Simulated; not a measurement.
**AlTlSe₂: input, output and frames of a trajectory**

The calculation used DFT PBE+D3(BJ), scalar-relativistic, plane waves, PAW. Settings: plane waves to 420 eV, k-mesh 2×2×2 (shifted by 0.5, 0.5, 0.5 steps), Fermi–Dirac smearing 0.039 eV. The mesh is coarse. Spin–orbit coupling is left out, which can shift energies with elements as heavy as these. No spin polarisation.

16 atoms, starting at 1.01 times the perfect crystal's volume (space group I4/mcm, the cell as given, not relaxed at this level); Langevin thermostat at 450 K (friction 0.005 fs⁻¹), fixed cell; 22 steps of 3 fs. The run is short and not equilibrated.

The calculation finished and met its thresholds.

Time: 75 s on 4 threads of Intel(R) Xeon(R) Platinum 8375C CPU @ 2.90GHz (Ice Lake), with other jobs on the host, peak memory 1.3 GiB.

Command:
```bash
dft run input.yaml --threads 4 --pin off --max-ram 5120MiB --backend cpu --events-out ev --progress --plain --runs-dir out
```

Input:
```yaml
crystal:
  lattice:
    - [0.0, 0.0, 6.3460134434]
    - [0.0, -8.1580134875, 0.0]
    - [8.1580134875, 0.0, 0.0]
  atoms:
    - { symbol: Al, position: [0.25, 0.0, 0.5] }
    - { symbol: Al, position: [0.75, 0.5, 0.0] }
    - { symbol: Al, position: [0.25, 0.5, 0.0] }
    - { symbol: Al, position: [0.75, 0.0, 0.5] }
    - { symbol: Tl, position: [0.75, 0.0, 0.0] }
    - { symbol: Tl, position: [0.25, 0.5, 0.5] }
    - { symbol: Tl, position: [0.25, 0.0, 0.0] }
    - { symbol: Tl, position: [0.75, 0.5, 0.5] }
    - { symbol: Se, position: [1.0, 0.8333, 0.6667] }
    - { symbol: Se, position: [0.5, 0.3333, 0.1667] }
    - { symbol: Se, position: [0.5, 0.8333, 0.3333] }
    - { symbol: Se, position: [0.0, 0.3333, 0.8333] }
    - { symbol: Se, position: [0.5, 0.6667, 0.8333] }
    - { symbol: Se, position: [1.0, 0.1667, 0.3333] }
    - { symbol: Se, position: [0.0, 0.6667, 0.1667] }
    - { symbol: Se, position: [0.5, 0.1667, 0.6667] }
basis:
  ecutwfc: 420
kpoints:
  mp_grid: { grid: [2, 2, 2], shift: [0.5, 0.5, 0.5] }
hamiltonian:
  xc: pbe
  dispersion: d3bj
scf:
  occupations: { method: fermi_dirac, width: 0.0388 }
  lower_state_search: "off"
  convergence: { dr2_threshold: 1.0e-07 }
output:
  forces: true
  stress: true
md:
  timestep: 3.0
  n_steps: 22
  ensemble: nvt_langevin
  temperature: 450.0
  initial_velocities: maxwell_boltzmann
  seed: 19903
  friction: 0.005
```

Output (its end):
```
...
md step    22: t =    66.00 fs T =   331.2 K  F+E_penalty+E_count = -91695.42302793 eV  E_kin = 0.685051 eV  P_inst = 1.3867 GPa (6 SCF iters)
SCF converged after 6 iterations
Free energy (F): -91695.423028 eV
Harris-Foulkes:  -91695.423028 eV  (|F-HF|=4.51e-8)
Internal energy: -91695.423028 eV  (E = F + TS)
E sigma→0 (E₀):  -91695.423028 eV
Fermi energy:    7.477738 eV
--- Per-component energies (eV) ---
  E_band       = -3221.437918
  E_kinetic    = 2379.503138
  E_local      = -24937.919150  (includes V_loc(G=0)·N_el)
  E_nonlocal   = -3457.792605
  E_hartree    = 11804.851937
  E_xc         = -1922.774133
  E_vxc        = -1477.859099  (∫ρ·V_xc dr)
  E_paw        = -57806.568133  (= ΣΔE_a)
  E_vpaw       = 662.929936  (= ΣTr[D̂ρ^β])
  E_aug_tail   = -0.004594  (compensation charges beyond the density's cutoff)
  E_ewald      = -17749.763640
  E_disp       = -4.955849  (pairwise vdW)
  E_smearing   = -0.000000  (= −TS)
  E_closure    = -0.000000  (closes the sum)
  Σ components = -91695.423028   (vs F -91695.423028, Δ=0.00e0)
--- Forces (eV/Å), atoms counted from 1 ---
  atom   1  Al     0.02616390    -0.06416916    -0.88067877
  atom   2  Al    -0.72584533    -0.20333974     0.42848478
  atom   3  Al    -0.37600805    -0.82469225    -0.44174437
  atom   4  Al    -0.15995345    -0.47605863     0.52484998
  atom   5  Tl     0.16393137    -0.02133626     0.66442425
  atom   6  Tl     0.00903380     0.14292199    -0.26596738
  atom   7  Tl     0.08995102     0.05827530    -0.66866650
  atom   8  Tl     0.09778202     0.10612392     0.27902070
  atom   9  Se     0.64691134     0.55427668    -0.32092133
  atom  10  Se     1.75281349     1.76240921    -0.09663231
  atom  11  Se    -0.52543132     0.87480600     0.35296429
  atom  12  Se    -0.35045336    -0.08118573     0.11167017
  atom  13  Se    -0.48716684    -0.63523658    -0.17059719
  atom  14  Se    -0.52678536    -0.66722119    -0.25723870
  atom  15  Se    -0.29127948    -0.30717133     0.12159186
  atom  16  Se     0.65638417    -0.21835874     0.61942889
  max |Σ_I F_I| component: 4.79e-5 eV/Å
--- Stress (GPa, compression-positive) ---
        1.012202       0.949050       0.332715
        0.949045       0.925076      -0.136017
        0.332719      -0.136018       1.703110
  P = ⅓ Tr σ = 1.2135 GPa (12.135 kbar)
--- MD trajectory: 22 steps, t = 0.0 → 66.0 fs ---
  final state: T = 331.2 K   F+E_penalty+E_count = -91695.42302793 eV   E_kin = 0.685051 eV
```

Frames along the run (Å, eV/Å; dE is the potential energy from the first frame):

```xyz
16
Lattice="0.000 0.000 6.346 0.000 -8.158 0.000 8.158 0.000 0.000" Properties=species:S:1:pos:R:3:forces:R:3 pbc="T T T" time_fs=0.00 dE_eV=0.0000 T_K=422
Al    4.079    0.000    1.587    0.000    0.000    0.000
Al    0.000   -4.079    4.760    0.000    0.000    0.000
Al    0.000   -4.079    1.587    0.000    0.000    0.000
Al    4.079    0.000    4.760    0.000    0.000    0.000
Tl    0.000    0.000    4.760    0.000    0.000    0.000
Tl    4.079   -4.079    1.587    0.000    0.000    0.000
Tl    0.000    0.000    1.587    0.000    0.000    0.000
Tl    4.079   -4.079    4.760    0.000    0.000    0.000
Se    5.439   -6.798    6.346   -0.611   -0.611    0.000
Se    1.360   -2.719    3.173   -0.611   -0.611    0.000
Se    2.719   -6.798    3.173    0.611   -0.611    0.000
Se    6.798   -2.719    0.000    0.611   -0.611    0.000
Se    6.798   -5.439    3.173    0.611    0.611    0.000
Se    2.719   -1.360    6.346    0.611    0.611    0.000
Se    1.360   -5.439    0.000   -0.611    0.611    0.000
Se    5.439   -1.360    3.173   -0.611    0.611    0.000
16
Lattice="0.000 0.000 6.346 0.000 -8.158 0.000 8.158 0.000 0.000" Properties=species:S:1:pos:R:3:forces:R:3 pbc="T T T" time_fs=6.00 dE_eV=-0.0299 T_K=467
Al    4.068   -0.010    1.577    0.041    0.032    0.275
Al    0.012   -4.093    4.791    0.057    0.169   -0.243
Al   -0.021   -4.099    1.577    0.246    0.263    0.091
Al    4.092    0.010    4.801   -0.083   -0.069   -0.484
Tl   -0.009    0.005    4.747    0.032   -0.024    0.061
Tl    4.077   -4.085    1.591   -0.029    0.036   -0.029
Tl   -0.009    0.002    1.601    0.018   -0.029   -0.061
Tl    4.086   -4.094    4.749   -0.013    0.044    0.031
Se    5.424   -6.801    6.352   -0.410   -0.468    0.064
Se    1.354   -2.731    3.185   -0.600   -0.607   -0.070
Se    2.720   -6.793    3.166    0.681   -0.678    0.086
Se    6.817   -2.713   -0.009    0.502   -0.619    0.054
Se    6.821   -5.409    3.167    0.371    0.331    0.112
Se    2.727   -1.339    6.344    0.457    0.426    0.008
Se    1.375   -5.425    0.004   -0.606    0.456    0.046
Se    5.435   -1.375    3.169   -0.663    0.737    0.060
16
Lattice="0.000 0.000 6.346 0.000 -8.158 0.000 8.158 0.000 0.000" Properties=species:S:1:pos:R:3:forces:R:3 pbc="T T T" time_fs=9.00 dE_eV=-0.0276 T_K=470
Al    4.060   -0.017    1.573    0.086    0.069    0.407
Al    0.021   -4.096    4.807    0.058    0.212   -0.374
Al   -0.030   -4.107    1.573    0.353    0.379    0.119
Al    4.098    0.011    4.821   -0.112   -0.077   -0.715
Tl   -0.014    0.006    4.742    0.046   -0.029    0.093
Tl    4.076   -4.088    1.591   -0.039    0.048   -0.039
Tl   -0.015    0.003    1.608    0.023   -0.037   -0.093
Tl    4.090   -4.103    4.743   -0.015    0.059    0.042
Se    5.416   -6.802    6.356   -0.313   -0.401    0.096
Se    1.350   -2.739    3.192   -0.566   -0.571   -0.111
Se    2.722   -6.793    3.162    0.693   -0.699    0.129
Se    6.827   -2.712   -0.015    0.439   -0.600    0.097
Se    6.834   -5.394    3.165    0.252    0.197    0.183
Se    2.732   -1.329    6.342    0.351    0.311    0.011
Se    1.382   -5.417    0.007   -0.585    0.369    0.072
Se    5.431   -1.380    3.167   -0.673    0.771    0.084
16
Lattice="0.000 0.000 6.346 0.000 -8.158 0.000 8.158 0.000 0.000" Properties=species:S:1:pos:R:3:forces:R:3 pbc="T T T" time_fs=15.00 dE_eV=0.0026 T_K=440
Al    4.050   -0.026    1.573    0.139    0.148    0.576
Al    0.039   -4.095    4.840    0.033    0.236   -0.663
Al   -0.047   -4.113    1.569    0.570    0.545    0.110
Al    4.111    0.007    4.853   -0.142   -0.024   -1.067
Tl   -0.026    0.006    4.729    0.078   -0.026    0.159
Tl    4.074   -4.091    1.592   -0.057    0.061   -0.065
Tl   -0.026    0.006    1.622    0.041   -0.037   -0.161
Tl    4.099   -4.118    4.731   -0.017    0.072    0.070
Se    5.404   -6.806    6.370   -0.145   -0.286    0.114
Se    1.341   -2.758    3.204   -0.467   -0.448   -0.174
Se    2.728   -6.794    3.155    0.696   -0.716    0.218
Se    6.848   -2.706   -0.027    0.293   -0.541    0.189
Se    6.858   -5.368    3.158    0.020   -0.039    0.369
Se    2.744   -1.309    6.340    0.134    0.070    0.033
Se    1.393   -5.398    0.010   -0.535    0.210    0.157
Se    5.423   -1.385    3.163   -0.641    0.775    0.135
16
Lattice="0.000 0.000 6.346 0.000 -8.158 0.000 8.158 0.000 0.000" Properties=species:S:1:pos:R:3:forces:R:3 pbc="T T T" time_fs=21.00 dE_eV=0.0364 T_K=428
Al    4.043   -0.034    1.591    0.186    0.224    0.530
Al    0.056   -4.087    4.865    0.001    0.172   -0.846
Al   -0.063   -4.104    1.571    0.771    0.583    0.029
Al    4.123   -0.005    4.872   -0.120    0.099   -1.233
Tl   -0.038    0.006    4.717    0.108   -0.011    0.235
Tl    4.072   -4.091    1.594   -0.073    0.058   -0.109
Tl   -0.037    0.009    1.635    0.056   -0.019   -0.238
Tl    4.109   -4.131    4.718   -0.017    0.065    0.118
Se    5.394   -6.809    6.386   -0.037   -0.231    0.104
Se    1.328   -2.779    3.215   -0.317   -0.258   -0.249
Se    2.738   -6.800    3.150    0.647   -0.678    0.319
Se    6.870   -2.699   -0.038    0.125   -0.439    0.270
Se    6.880   -5.346    3.155   -0.183   -0.233    0.526
Se    2.759   -1.288    6.340   -0.075   -0.162    0.087
Se    1.404   -5.380    0.012   -0.516    0.103    0.257
Se    5.413   -1.390    3.158   -0.556    0.728    0.202
16
Lattice="0.000 0.000 6.346 0.000 -8.158 0.000 8.158 0.000 0.000" Properties=species:S:1:pos:R:3:forces:R:3 pbc="T T T" time_fs=24.00 dE_eV=0.0442 T_K=421
Al    4.040   -0.038    1.605    0.211    0.250    0.419
Al    0.067   -4.081    4.874   -0.028    0.106   -0.889
Al   -0.068   -4.094    1.572    0.834    0.548   -0.008
Al    4.129   -0.011    4.872   -0.103    0.168   -1.220
Tl   -0.042    0.007    4.710    0.118    0.000    0.276
Tl    4.071   -4.091    1.594   -0.078    0.054   -0.132
Tl   -0.042    0.009    1.640    0.060   -0.005   -0.280
Tl    4.112   -4.137    4.712   -0.013    0.058    0.141
Se    5.388   -6.812    6.393    0.004   -0.214    0.088
Se    1.319   -2.789    3.221   -0.205   -0.133   -0.296
Se    2.743   -6.806    3.146    0.598   -0.628    0.380
Se    6.881   -2.695   -0.043    0.040   -0.380    0.313
Se    6.891   -5.335    3.158   -0.263   -0.308    0.561
Se    2.767   -1.276    6.339   -0.170   -0.268    0.111
Se    1.411   -5.372    0.013   -0.517    0.070    0.305
Se    5.406   -1.392    3.156   -0.490    0.682    0.231
16
Lattice="0.000 0.000 6.346 0.000 -8.158 0.000 8.158 0.000 0.000" Properties=species:S:1:pos:R:3:forces:R:3 pbc="T T T" time_fs=30.00 dE_eV=0.0493 T_K=455
Al    4.037   -0.043    1.634    0.244    0.269    0.091
Al    0.094   -4.067    4.882   -0.132   -0.085   -0.808
Al   -0.072   -4.069    1.577    0.884    0.405   -0.112
Al    4.141   -0.019    4.857   -0.114    0.259   -1.017
Tl   -0.050    0.010    4.698    0.134    0.023    0.361
Tl    4.069   -4.091    1.593   -0.082    0.044   -0.173
Tl   -0.049    0.012    1.650    0.062    0.025   -0.366
Tl    4.121   -4.149    4.703    0.000    0.042    0.182
Se    5.379   -6.822    6.409    0.072   -0.181    0.026
Se    1.300   -2.812    3.229    0.105    0.196   -0.415
Se    2.754   -6.823    3.140    0.458   -0.459    0.517
Se    6.905   -2.691   -0.055   -0.108   -0.254    0.377
Se    6.914   -5.312    3.167   -0.406   -0.447    0.577
Se    2.782   -1.255    6.343   -0.294   -0.412    0.098
Se    1.424   -5.359    0.019   -0.522    0.038    0.363
Se    5.388   -1.393    3.152   -0.300    0.537    0.298
16
Lattice="0.000 0.000 6.346 0.000 -8.158 0.000 8.158 0.000 0.000" Properties=species:S:1:pos:R:3:forces:R:3 pbc="T T T" time_fs=36.00 dE_eV=0.0777 T_K=427
Al    4.040   -0.041    1.664    0.208    0.211   -0.364
Al    0.120   -4.053    4.878   -0.269   -0.353   -0.529
Al   -0.064   -4.042    1.587    0.821    0.212   -0.277
Al    4.153   -0.019    4.833   -0.191    0.285   -0.695
Tl   -0.058    0.011    4.687    0.147    0.044    0.438
Tl    4.066   -4.090    1.591   -0.083    0.039   -0.213
Tl   -0.056    0.012    1.657    0.067    0.054   -0.443
Tl    4.134   -4.160    4.695    0.012    0.029    0.222
Se    5.372   -6.831    6.422    0.142   -0.132   -0.043
Se    1.281   -2.836    3.237    0.522    0.619   -0.565
Se    2.768   -6.843    3.135    0.269   -0.221    0.662
Se    6.931   -2.690   -0.064   -0.239   -0.132    0.432
Se    6.933   -5.290    3.176   -0.530   -0.573    0.559
Se    2.794   -1.237    6.344   -0.311   -0.447    0.093
Se    1.433   -5.349    0.030   -0.522    0.034    0.353
Se    5.365   -1.389    3.148   -0.042    0.331    0.367
16
Lattice="0.000 0.000 6.346 0.000 -8.158 0.000 8.158 0.000 0.000" Properties=species:S:1:pos:R:3:forces:R:3 pbc="T T T" time_fs=42.00 dE_eV=0.1542 T_K=374
Al    4.041   -0.026    1.690    0.198    0.060   -0.857
Al    0.142   -4.050    4.870   -0.410   -0.570   -0.204
Al   -0.047   -4.012    1.599    0.668   -0.023   -0.473
Al    4.168   -0.014    4.801   -0.320    0.246   -0.250
Tl   -0.068    0.017    4.677    0.162    0.050    0.515
Tl    4.064   -4.089    1.593   -0.080    0.051   -0.258
Tl   -0.063    0.013    1.662    0.074    0.073   -0.521
Tl    4.146   -4.171    4.689    0.026    0.029    0.265
Se    5.365   -6.841    6.434    0.230   -0.039   -0.125
Se    1.266   -2.855    3.243    0.944    1.034   -0.658
Se    2.778   -6.863    3.138    0.025    0.094    0.805
Se    6.958   -2.691   -0.074   -0.339   -0.037    0.477
Se    6.949   -5.272    3.183   -0.606   -0.658    0.495
Se    2.808   -1.219    6.347   -0.285   -0.431    0.041
Se    1.443   -5.340    0.040   -0.515    0.026    0.339
Se    5.345   -1.378    3.141    0.229    0.093    0.408
16
Lattice="0.000 0.000 6.346 0.000 -8.158 0.000 8.158 0.000 0.000" Properties=species:S:1:pos:R:3:forces:R:3 pbc="T T T" time_fs=45.00 dE_eV=0.2103 T_K=357
Al    4.041   -0.021    1.703    0.189    0.009   -1.112
Al    0.154   -4.051    4.863   -0.513   -0.649   -0.013
Al   -0.034   -3.997    1.603    0.546   -0.160   -0.555
Al    4.174   -0.007    4.784   -0.377    0.209   -0.020
Tl   -0.073    0.019    4.672    0.167    0.050    0.555
Tl    4.063   -4.088    1.593   -0.073    0.059   -0.276
Tl   -0.068    0.016    1.665    0.076    0.081   -0.561
Tl    4.152   -4.176    4.687    0.037    0.033    0.282
Se    5.363   -6.847    6.439    0.270    0.014   -0.156
Se    1.261   -2.862    3.245    1.156    1.237   -0.688
Se    2.783   -6.872    3.140   -0.100    0.252    0.862
Se    6.971   -2.690   -0.077   -0.356   -0.020    0.465
Se    6.954   -5.264    3.185   -0.608   -0.670    0.440
Se    2.815   -1.210    6.349   -0.274   -0.424    0.008
Se    1.449   -5.336    0.046   -0.507    0.020    0.324
Se    5.337   -1.370    3.137    0.367   -0.041    0.443
16
Lattice="0.000 0.000 6.346 0.000 -8.158 0.000 8.158 0.000 0.000" Properties=species:S:1:pos:R:3:forces:R:3 pbc="T T T" time_fs=51.00 dE_eV=0.3277 T_K=329
Al    4.044   -0.017    1.721    0.133    0.008   -1.460
Al    0.179   -4.057    4.850   -0.726   -0.736    0.328
Al    0.001   -3.966    1.603    0.203   -0.487   -0.647
Al    4.177    0.014    4.760   -0.394    0.084    0.299
Tl   -0.084    0.022    4.663    0.168    0.047    0.618
Tl    4.061   -4.089    1.592   -0.045    0.074   -0.298
Tl   -0.080    0.021    1.669    0.078    0.094   -0.623
Tl    4.161   -4.185    4.684    0.065    0.046    0.304
Se    5.359   -6.860    6.446    0.356    0.140   -0.188
Se    1.254   -2.873    3.242    1.555    1.615   -0.644
Se    2.788   -6.888    3.149   -0.304    0.509    0.871
Se    6.993   -2.689   -0.077   -0.348   -0.013    0.387
Se    6.962   -5.250    3.193   -0.545   -0.638    0.270
Se    2.828   -1.190    6.352   -0.315   -0.463   -0.051
Se    1.464   -5.326    0.058   -0.479   -0.013    0.274
Se    5.323   -1.357    3.129    0.597   -0.269    0.562
16
Lattice="0.000 0.000 6.346 0.000 -8.158 0.000 8.158 0.000 0.000" Properties=species:S:1:pos:R:3:forces:R:3 pbc="T T T" time_fs=57.00 dE_eV=0.4241 T_K=294
Al    4.048   -0.009    1.723    0.058   -0.026   -1.557
Al    0.201   -4.073    4.836   -0.836   -0.652    0.518
Al    0.035   -3.935    1.594   -0.124   -0.807   -0.667
Al    4.179    0.039    4.741   -0.356   -0.121    0.539
Tl   -0.094    0.028    4.656    0.169    0.031    0.653
Tl    4.059   -4.088    1.590   -0.020    0.097   -0.301
Tl   -0.092    0.026    1.670    0.083    0.096   -0.658
Tl    4.172   -4.193    4.683    0.088    0.065    0.307
Se    5.358   -6.872    6.455    0.461    0.296   -0.237
Se    1.257   -2.881    3.230    1.821    1.863   -0.429
Se    2.792   -6.904    3.165   -0.463    0.730    0.756
Se    7.015   -2.688   -0.075   -0.350   -0.005    0.249
Se    6.970   -5.237    3.202   -0.490   -0.606    0.072
Se    2.836   -1.170    6.352   -0.353   -0.498   -0.110
Se    1.476   -5.314    0.070   -0.420   -0.086    0.223
Se    5.311   -1.349    3.123    0.732   -0.379    0.643
16
Lattice="0.000 0.000 6.346 0.000 -8.158 0.000 8.158 0.000 0.000" Properties=species:S:1:pos:R:3:forces:R:3 pbc="T T T" time_fs=60.00 dE_eV=0.4446 T_K=282
Al    4.050   -0.004    1.715    0.035   -0.049   -1.432
Al    0.209   -4.084    4.829   -0.858   -0.552    0.567
Al    0.051   -3.927    1.587   -0.234   -0.875   -0.623
Al    4.176    0.050    4.737   -0.304   -0.231    0.573
Tl   -0.099    0.031    4.654    0.167    0.017    0.663
Tl    4.060   -4.086    1.589   -0.009    0.111   -0.296
Tl   -0.097    0.029    1.671    0.086    0.088   -0.668
Tl    4.178   -4.196    4.681    0.095    0.077    0.304
Se    5.358   -6.878    6.457    0.522    0.386   -0.265
Se    1.261   -2.883    3.227    1.871    1.906   -0.342
Se    2.792   -6.910    3.173   -0.504    0.799    0.653
Se    7.026   -2.686   -0.073   -0.349   -0.019    0.183
Se    6.973   -5.232    3.207   -0.477   -0.607   -0.018
Se    2.837   -1.159    6.353   -0.396   -0.540   -0.145
Se    1.482   -5.307    0.077   -0.379   -0.149    0.196
Se    5.305   -1.347    3.121    0.735   -0.362    0.651
16
Lattice="0.000 0.000 6.346 0.000 -8.158 0.000 8.158 0.000 0.000" Properties=species:S:1:pos:R:3:forces:R:3 pbc="T T T" time_fs=66.00 dE_eV=0.4282 T_K=331
Al    4.048    0.004    1.680    0.026   -0.064   -0.881
Al    0.215   -4.113    4.828   -0.726   -0.203    0.428
Al    0.080   -3.925    1.572   -0.376   -0.825   -0.442
Al    4.169    0.074    4.736   -0.160   -0.476    0.525
Tl   -0.108    0.036    4.649    0.164   -0.021    0.664
Tl    4.063   -4.080    1.583    0.009    0.143   -0.266
Tl   -0.106    0.036    1.672    0.090    0.058   -0.669
Tl    4.191   -4.204    4.680    0.098    0.106    0.279
Se    5.360   -6.884    6.460    0.647    0.554   -0.321
Se    1.275   -2.883    3.219    1.753    1.762   -0.097
Se    2.792   -6.922    3.193   -0.525    0.875    0.353
Se    7.048   -2.679   -0.070   -0.350   -0.081    0.112
Se    6.979   -5.226    3.216   -0.487   -0.635   -0.171
Se    2.837   -1.137    6.352   -0.527   -0.667   -0.257
Se    1.493   -5.294    0.092   -0.291   -0.307    0.122
Se    5.295   -1.348    3.117    0.656   -0.218    0.619
```